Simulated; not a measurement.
# Settings compared: YN

The input file (plane waves):

```yaml
crystal:
  lattice:
    - [0.0, 2.457639, 2.457639]
    - [2.457639, 0.0, 2.457639]
    - [2.457639, 2.457639, 0.0]
  atoms:
    - { symbol: "N", position: [0.0, 0.0, 0.0] }
    - { symbol: "Y", position: [0.5, 0.5, 0.5] }
kpoints:
  mp_grid: { grid: [6, 6, 6], shift: [0, 0, 0] }
magnetization:
  spin_polarized: true
scf:
  occupations: { method: fermi_dirac, width: 0.0691 }
hamiltonian:
  pseudopotentials: { kind: paw }
  xc: pbe
basis:
  ecutwfc: 420
total_charge: -1.0
output:
  forces: true
  stress: true
  eigenvalues: true
```

Launch command:

```bash
dft run input.yaml --threads 1 --pin off --max-ram 2560MiB --backend cpu --events-out ev --progress --plain --runs-dir out
```

Origin of the cell: a database entry, scaled a little.

Output of this run (shortened):

```
SCF iter   1: F=—  HF=-4222.829967 eV  Δρ=3.48e-2  dr2=1.14e0  dr2_m=0.00e0  M=0.000 μB ∫|m|=0.000 μB
SCF iter   2: F=—  HF=-4221.756184 eV  Δρ=2.85e-2  dr2=2.74e-1  dr2_m=8.35e-2  M=0.910 μB ∫|m|=0.910 μB  defer=1
SCF iter   3: F=—  HF=-4222.366452 eV  Δρ=2.83e-2  dr2=3.04e-1  dr2_m=7.07e-2  M=0.097 μB ∫|m|=0.157 μB  defer=8
SCF iter   4: F=—  HF=-4222.334377 eV  Δρ=1.81e-2  dr2=8.92e-2  dr2_m=3.58e-2  M=0.081 μB ∫|m|=0.131 μB  defer=2
SCF iter   5: F=—  HF=-4222.371701 eV  Δρ=3.66e-3  dr2=3.13e-3  dr2_m=2.96e-3  M=0.036 μB ∫|m|=0.065 μB  defer=2
SCF iter   6: F=—  HF=-4222.382333 eV  Δρ=2.44e-3  dr2=7.53e-3  dr2_m=0.00e0  M=0.000 μB ∫|m|=0.000 μB  defer=1
SCF iter   7: F=—  HF=-4222.384065 eV  Δρ=3.16e-3  dr2=1.43e-2  dr2_m=0.00e0  M=0.000 μB ∫|m|=0.000 μB  defer=1
SCF iter   8: F=—  HF=-4222.380987 eV  Δρ=8.09e-4  dr2=1.00e-3  dr2_m=0.00e0  M=0.000 μB ∫|m|=0.000 μB  defer=1
SCF iter   9: F=—  HF=-4222.380773 eV  Δρ=1.74e-5  dr2=4.04e-7  dr2_m=0.00e0  M=0.000 μB ∫|m|=0.000 μB  defer=1
SCF iter  10: F=—  HF=-4222.380774 eV  Δρ=5.44e-6  dr2=1.19e-8  dr2_m=0.00e0  M=0.000 μB ∫|m|=0.000 μB
SCF iter  11: F=-4222.380774 eV  HF=-4222.380774 eV  Δρ=1.27e-6  dr2=4.62e-10  dr2_m=0.00e0  M=0.000 μB ∫|m|=0.000 μB
SCF 1 converged in 11 iterations: F = -4222.380774 eV  dr2 = 4.62e-10
SCF converged after 11 iterations
Magnetization: 0.0000 μB (8.5000 up, 8.5000 down)
Absolute magnetization: 0.0000 μB (∫|ρ↑−ρ↓|)
Spin contamination: 0.0000 ħ² per cell (⟨S²⟩ above its minimum at these occupations)
Per-site moments (μB) at R_I (Å): [(0.0, 1.013776), (0.0, 1.013776)]
Free energy (F): -4222.380774 eV
Harris-Foulkes:  -4222.380774 eV  (|F-HF|=2.22e-10)
Internal energy: -4222.374156 eV  (E = F + TS)
E sigma→0 (E₀):  -4222.377465 eV
Entropy (-TS):   -0.006617 eV (-3.309 meV/atom)
Fermi energy:    14.675038 eV
--- Per-component energies (eV) ---
  E_band       = -43.047871
  E_kinetic    = 457.583131
  E_local      = -610.423361  (includes V_loc(G=0)·N_el)
  E_nonlocal   = 97.164898
  E_hartree    = 189.270978
  E_xc         = -246.157253
  E_vxc        = -292.293675  (∫ρ·V_xc dr)
  E_paw        = -2953.716176  (= ΣΔE_a)
  E_vpaw       = -73.620855  (= ΣTr[D̂ρ^β])
  E_aug_tail   = 0.000099  (compensation charges beyond the density's cutoff)
  E_ewald      = -1156.096471
  E_smearing   = -0.006617  (= −TS)
  E_deformation_potential = -21.556569  (in the stress; not in F)
  Σ components = -4222.380774   (vs F -4222.380774, Δ=0.00e0)
--- Forces (eV/Å), atoms counted from 1 ---
  atom   1  N     -0.000000     0.000000    -0.000000
  atom   2  Y      0.000000    -0.000000    -0.000000
  max |Σ_I F_I| component: 0.0 eV/Å
--- Stress (GPa, compression-positive) ---
      -40.550078      -0.000000       0.000000
       -0.000000     -40.550078       0.000000
        0.000000      -0.000000     -40.550078
  P = ⅓ Tr σ = -40.5501 GPa (-405.501 kbar)
```

The same input was run again with these changes:

1. `scf.n_extra_bands` default → 32; `basis.ecutwfc` 420 → "33.1 Ry"
2. `kpoints.mp_grid.grid` [6, 6, 6] → [4, 4, 4]; `scf.initial_density.chi_scale` default → 0.3; `hamiltonian.xc` pbe → revpbe
3. `hamiltonian.hubbard` default → { sites: [{ species: "Y", l: d, u_eff: 4.0 }], double_counting: fll }; `basis.xc_grid` default → 3; `scf.occupations.width` 0.0691 → 0.01
4. `magnetization` { spin_polarized: true } → { spin_polarized: true, spin_orbit: true }; `hamiltonian.pseudopotentials` { kind: paw } → { kind: nc }; `scf.max_iter` default → 100; typed moments: none

```csv
run,end,SCF iterations,P (GPa),max force component (eV/Å),moment (μB),ΔE(σ→0) (meV/atom)
base,converged,11,–,0.000,0.00,0
1,converged,11,–,0.000,0.00,-1.66
2,converged,11,–,0.000,0.00,–
3,converged,16,–,0.000,0.00,–
4,input refused,0,–,–,–,–
```

Energies are compared only where functional, datasets, charge and starting cell are the same.

Not properties of the system: run 2 (too coarse or loose: `kpoints.mp_grid.grid` = [4, 4, 4]).

Caveats of the base run: charged cell with a uniform background, whose pressure depends on convention; no moments, though an odd count or open d shells may carry them; spin is on but no moment was typed; the k mesh is coarse if the cell is a metal.

Run 2: forces of this functional can be a tenth off on datasets made under PBE.

The base run took 1.1 s on 1 thread of Arm Neoverse V2, on a shared host, peak memory 0.31 GiB, from the program's own first density.
